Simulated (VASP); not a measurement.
# BeSe: restarted molecular dynamics, 2 variants

BeSe, F-43m (no. 216), 8 atoms in the cell. PBE, molecular dynamics; PAW potentials Se, Be (PBE set).

| Restart from | Temperature at the end (K) | The same without a restart (K) | Potential energy at the end (eV/atom) | The same without a restart (eV/atom) | Electronic steps in the first step after the restart |
|---|---|---|---|---|---|
| CONTCAR with velocities, WAVECAR read | 413.0 | 413.0 | -4.31102 | -4.31102 | 4 |
| CONTCAR with velocities, no WAVECAR | 413.0 | 413.0 | -4.31102 | -4.31102 | 13 |

Limits: 60 fs of 8 atoms are too short for converged averages; the cell is only 5.1 Å across, so each atom moves in step with near copies of itself.

## Input of the first row

INCAR.step1:
```
SYSTEM = BeSe
GGA      = PE             ! functional
PREC     = Normal         ! precision mode
ENCUT    = 250            ! plane-wave cutoff, eV
EDIFF    = 1E-6           ! SCF threshold, eV
NELMIN   = 4            
NELM     = 60             ! most SCF steps
ALGO     = Normal         ! electronic algorithm
LREAL    = Auto         
LASPH    = .TRUE.         ! aspherical terms in the spheres
ISMEAR   = 0              ! smearing method
SIGMA    = 0.05           ! smearing width, eV
ISYM     = 0            
LWAVE    = .TRUE.         ! write WAVECAR
LCHARG   = .FALSE.        ! write CHGCAR
IBRION   = 0              ! ionic algorithm
NSW      = 30             ! ionic steps
POTIM    = 1.0            ! step
TEBEG    = 1000         
ISIF     = 2              ! what is computed and relaxed
RANDOM_SEED= 39078 0 0    
MDALGO   = 1            
ANDERSEN_PROB= 0.0          
KPAR     = 2             
```

INCAR.step2, as INCAR.step1 but for:
```
- LWAVE = .TRUE.
+ LWAVE = .FALSE.
```

KPOINTS:
```
k-points
0
Monkhorst-Pack
  2 2 2
```

POSCAR.step1:
```
BeSe
1.0
    5.0700000000      0.0000000000      0.0000000000
    0.0000000000      5.0700000000      0.0000000000
    0.0000000000      0.0000000000      5.0700000000
Se Be
4 4
Direct
    0.2500000000      0.2500000000      0.2500000000
    0.2500000000      0.7500000000      0.7500000000
    0.7500000000      0.2500000000      0.7500000000
    0.7500000000      0.7500000000      0.2500000000
    0.0000000000      0.0000000000      0.0000000000
    0.0000000000      0.5000000000      0.5000000000
    0.5000000000      0.0000000000      0.5000000000
    0.5000000000      0.5000000000      0.0000000000
```

Commands (each step's output is kept before the next begins):
```
cat potpaw_PBE.64/Se/POTCAR potpaw_PBE.64/Be/POTCAR > POTCAR
cp INCAR.step1 INCAR
cp POSCAR.step1 POSCAR
mpirun -np 2 vasp_std > vasp.out
cp CONTCAR POSCAR
cp INCAR.step2 INCAR
mpirun -np 2 vasp_std > vasp.out
```

Changes of the last row against the first:
```
(step 1)
- LWAVE = True
+ LWAVE = False
```

VASP 6.6.1 took 133 s on 2 cores (AMD EPYC 7R43 (Zen 3)), a shared host.
